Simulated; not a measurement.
**Electric field gradients in Sr₃V₂O₈**

The cell is a COD entry whose atoms were relaxed with PBE, the cell held.

Space group R-3m:H (No. 166); a = 5.6214, c = 20.0997 Å, γ = 120.00°.

```csv
site,Wyckoff,site symmetry,x,y,z
Sr1,3a,-3m,0.0000,0.0000,0.0000
Sr2,6c,3m,0.0000,0.0000,0.7981
V,6c,3m,0.0000,0.0000,0.5940
O6,6c,3m,0.0000,0.0000,0.6785
O8,18h,.m,0.1665,0.8335,0.5652
```

One atom of each set is listed; the run and its k-mesh use a cell of 13 atoms with edges of 7.44, 7.44, 7.44 Å.

Level of theory: DFT, PBE, plane waves and PAW, scalar-relativistic, 420 eV cutoff, Γ-centred 5×5×5 k-points, Fermi–Dirac smearing 0.02 eV.

Conventions: |V_zz| ≥ |V_yy| ≥ |V_xx|, η = (V_xx − V_yy)/V_zz, C_Q = eQV_zz/h.

87Sr: I = 9/2, Q = 305.0 mb; ⁵¹V: I = 7/2, Q = -52.00 mb; 17O: I = 5/2, Q = -25.58 mb. Quadrupole moments are those of Pyykkö's year-2017 table.

Problem. Give the quadrupolar parameters of the distinct sites.

Solution. 

```json
{"site": "Sr1", "atoms": "1", "first shell": "6 O at 2.61 Å", "V_zz (10²¹ V/m²)": "-11.92", "η": "0.00", "C_Q (MHz)": "-87.9"}
{"site": "Sr2", "atoms": "2", "first shell": "10 O at 2.40–2.87 Å", "V_zz (10²¹ V/m²)": "-10.06", "η": "0.00", "C_Q (MHz)": "-74.2"}
{"site": "V", "atoms": "2", "first shell": "4 O at 1.70–1.72 Å", "V_zz (10²¹ V/m²)": "-0.81", "η": "0.00", "C_Q (MHz)": "1.01"}
{"site": "O6", "atoms": "2", "first shell": "1 V at 1.70 Å; also 1 Sr at 2.40 Å", "V_zz (10²¹ V/m²)": "0.70", "η": "0.00", "C_Q (MHz)": "-0.433"}
{"site": "O8", "atoms": "6", "first shell": "1 V at 1.72 Å; also 4 Sr at 2.59–2.87 Å", "V_zz (10²¹ V/m²)": "-1.83", "η": "0.17", "C_Q (MHz)": "1.13"}
```

An axis of threefold or higher order runs through Sr1, Sr2, V and O6, so V_zz lies along it and η is zero.

Without spin–orbit coupling (the program notes it for Sr) the gradients can shift by some per cent, and by up to a factor of two, as the program warns. The database entry as given showed forces above 3 eV/Å or a pressure above 30 GPa, though relaxing it moves no atom far.

The relaxation (7 steps) took 94 s of wall time (94 s of CPU time) and 0.65 GiB at its peak, on 1 thread of Intel Xeon Platinum 8259CL CPU @ 2.50GHz (Skylake/Cascade Lake) (x86_64; 4 cores open to the job, memory cap 2.5 GiB, no GPU), a shared host with a load of 0.7 a core.
